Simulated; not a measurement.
# Strain response of CsHgBr$_{3}$

Level of theory: DFT r2SCAN, scalar-relativistic, plane waves, PAW. Run with 500 eV cutoff, 6×6×6 k-mesh, Gaussian smearing of 0.10 eV, no spin polarisation.

The relaxed crystal:

```
Cs Hg Br
1.0
     5.60174    0.00000    0.00000
     0.00000    5.60174    0.00000
     0.00000    0.00000    5.60174
Cs Hg Br
1 1 3
Direct
  0.00000 0.00000 0.00000
  0.50000 0.50000 0.50000
  0.00000 0.50000 0.50000
  0.50000 0.00000 0.50000
  0.50000 0.50000 0.00000
```

Deformation: all cell vectors scaled alike, the atoms relaxed, all within the symmetry that the strain leaves. Energies are extrapolated to zero smearing.

Spin–orbit coupling is left out, which can shift energies with elements as heavy as these.

```
strain (%)  ΔE (meV/atom) a (Å) b (Å) c (Å)
      -3.0           28.0  5.434  5.434  5.434
      -2.0           11.9  5.490  5.490  5.490
      -1.0            2.8  5.546  5.546  5.546
      +0.0            0.0  5.602  5.602  5.602
      +1.0            2.7  5.658  5.658  5.658
      +2.0           10.2  5.714  5.714  5.714
      +3.0           22.0  5.770  5.770  5.770
```

Problem. What stiffness (1/V) d²E/dε² at zero strain does a cubic fit over all points give?

Solution. A cubic fit gives (1/V) d²E/dε² = 253 GPa at zero strain (nine times the bulk modulus at fixed shape).

Symmetry holds off the tilts and polar distortions that many cubic perovskites undergo.

Cost: 7 runs of about 1.6 core-minutes in all, on Arm Neoverse V2 (shared hosts).